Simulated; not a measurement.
SiF2 in its lowest state found on the top face of a (100) slab of Al (Fm-3m (No. 225)), 4 planes, outer planes Al (top) and Al (bottom); 1 a cell of 31.72 Å², its atoms last:

```
CELL_PARAMETERS angstrom
5.63242 0.00000 0.00000
0.00000 5.63242 0.00000
0.00000 0.00000 25.96530
ATOMIC_POSITIONS crystal
Al 0.25000 0.25000 0.32736
Al 0.25000 0.75000 0.32736
Al 0.75000 0.25000 0.32736
Al 0.75000 0.75000 0.32736
Al 0.50000 0.50000 0.40405
Al 0.50000 0.00000 0.40405
Al 0.00000 0.50000 0.40405
Al 0.00000 0.00000 0.40405
Al 0.75000 0.75000 0.48520
Al 0.75000 0.25000 0.48565
Al 0.25000 0.75000 0.48564
Al 0.25000 0.25000 0.48179
Al 0.01802 0.01802 0.56232
Al 0.99652 0.50348 0.56578
Al 0.50348 0.99652 0.56578
Al 0.48198 0.48198 0.56232
Si 0.75000 0.75000 0.62924
F 0.90485 0.90491 0.67027
F 0.59515 0.59509 0.67027
```

Computed with DFT PBE+D3(BJ), scalar-relativistic, plane waves, PAW. Plane waves to 420 eV, a k mesh through Γ of 5×5×1 on the computed 19-atom cell and Gaussian smearing (0.10 eV); no spin polarisation. A dipole correction removes the field between periodic images along c.

The clean top face has a work function of 4.29 eV. Adsorption changes the slab's dipole along +c by Δp = -0.2698 e·Å a cell (-1.30 D an adsorbate).

Question: What change of work function does the Helmholtz equation give?

Answer: A sheet of dipoles makes a step in an electron's potential energy of −e·Δp/(ε0·A), and e/ε0 = 180.95 eV·Å for Δp in e·Å: −180.95 × (-0.2698)/31.72 = +1.54 eV. This is the change of φ(top) − φ(bottom). If the bottom face is unmoved, φ(top) becomes 5.83 eV.

Question: How does that compare with the calculation?

Answer: φ(top) changes by +1.52 eV and φ(bottom) by -0.02 eV, so their difference changes by +1.54 eV. The bottom face hardly moves.

Question: What does the sign say about the electrons?

Answer: The change of dipole points into the surface (negative end outward), so the work function rises. The molecule's own dipole can set this sign. Δp also holds the adsorbate's own dipole and the moves of the surface atoms, so it isn't a charge transfer alone.

Spin polarisation was left out, and a magnetic state may lie lower.

Wall times, where recorded: PBE+D3(BJ) cell relaxation, 2.6 s on 2 threads; PBE+D3(BJ) relaxation (5 runs, 3 to 19 atoms), 17 s to 2.4 min each on 1 to 4 threads. They ran on Intel Xeon 6975P-C (Granite Rapids), where recorded. Launch command of the longest: `dft run input.yaml --threads 2 --pin off --max-ram 5120MiB --backend cpu --events-out ev --progress --plain --runs-dir out`. The times give a sense of scale, and aren't a controlled comparison. Some hosts were shared, and the program was a development build.
